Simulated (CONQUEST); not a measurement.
CdAu:

```
Au Cd
1.0
     3.32000    0.00000    0.00000
     0.00000    3.32000    0.00000
     0.00000    0.00000    3.32000
Au Cd
1 1
Direct
  0.00000 0.00000 0.00000
  0.50000 0.50000 0.50000
```

| Quantity | Value |
| --- | --- |
| Program | CONQUEST 1.3 |
| Task | single point |
| Functional | PBE |
| Potentials or basis | PseudoDojo NC PBE, DZP, grid cutoff 120 Ha |
| k mesh | 8 × 8 × 8 |
| Occupations | fermi-dirac, width 0.05 eV |
| Spin | no spin polarisation |

On this cell: pressure 8.5 GPa; largest force zero by symmetry; band gap on the k mesh none (metal or under the smearing width).

The same run follows on a disturbed copy (atoms moved at random, drawn with an rms of 0.05 Å):

```
Au Cd
1.0
     3.32000    0.00000    0.00000
     0.00000    3.32000    0.00000
     0.00000    0.00000    3.32000
Au Cd
1 1
Direct
  0.00079 0.99654 0.98460
  0.49957 0.51501 0.48371
```

Q: What does the disturbed cell give?

A: The energy (extrapolated to zero smearing) moves by +4.6 meV/atom; pressure 8.5 GPa; largest force 0.305 eV/Å; band gap on the k mesh none (metal or under the smearing width).

Forces in eV/Å, atoms in the order of the input:
```
Au  -0.020  0.304 -0.014
Cd   0.014 -0.301  0.012
```

Stress tensor (GPa, compression positive):
```
 8.69 -0.03 -0.01
-0.03  8.30 -0.01
-0.01 -0.01  8.50
```

Caveats: the basis of atomic orbitals isn't converged, which shifts pressures, moduli and gaps.

Timing: two timed runs behind this (PBE single point) needed 47 s of wall time each, on one thread of Intel Xeon Platinum 8488C (Sapphire Rapids). Launch command: `OMP_NUM_THREADS=1 Conquest`. The hosts were shared with other jobs, which can slow a run.
